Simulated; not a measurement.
Input and command of a plane-wave DFT calculation:

```yaml
crystal:
  lattice:
    - [-1.6624996, 1.6624996, 5.70069652]
    - [1.6624996, -1.6624996, 5.70069652]
    - [1.6624996, 1.6624996, -5.70069652]
  atoms:
    - { symbol: Ta, position: [0.74958442, 0.24958442, 0.5] }
    - { symbol: Ta, position: [0.99958442, 0.99958442, 0.0] }
    - { symbol: P, position: [0.16641757, 0.66641757, 0.5] }
    - { symbol: P, position: [0.41641757, 0.41641757, 0.0] }
basis:
  ecutwfc: 500
kpoints:
  mp_grid: { grid: [8, 8, 8] }
hamiltonian:
  xc: r2scan
scf:
  occupations: { method: gaussian, width: 0.1 }
output:
  forces: true
  stress: true
  eigenvalues: true
```

```bash
dft run input.yaml --threads 1 --pin off --max-ram 2560MiB --backend cpu --events-out ev --progress --plain --runs-dir out
```

Processor: Arm Neoverse V2, 1 thread, on a host shared with other jobs.

Task: Estimate time, memory and problem size.

Result: About 17 s on 1 thread of Arm Neoverse V2, with other jobs on the host, peak memory 0.43 GiB. It solves 22 bands at 59 k points (the mesh reduced by the symmetry that the task leaves, which can be less than the crystal's) with about 1593 plane waves, in 7 SCF iterations.
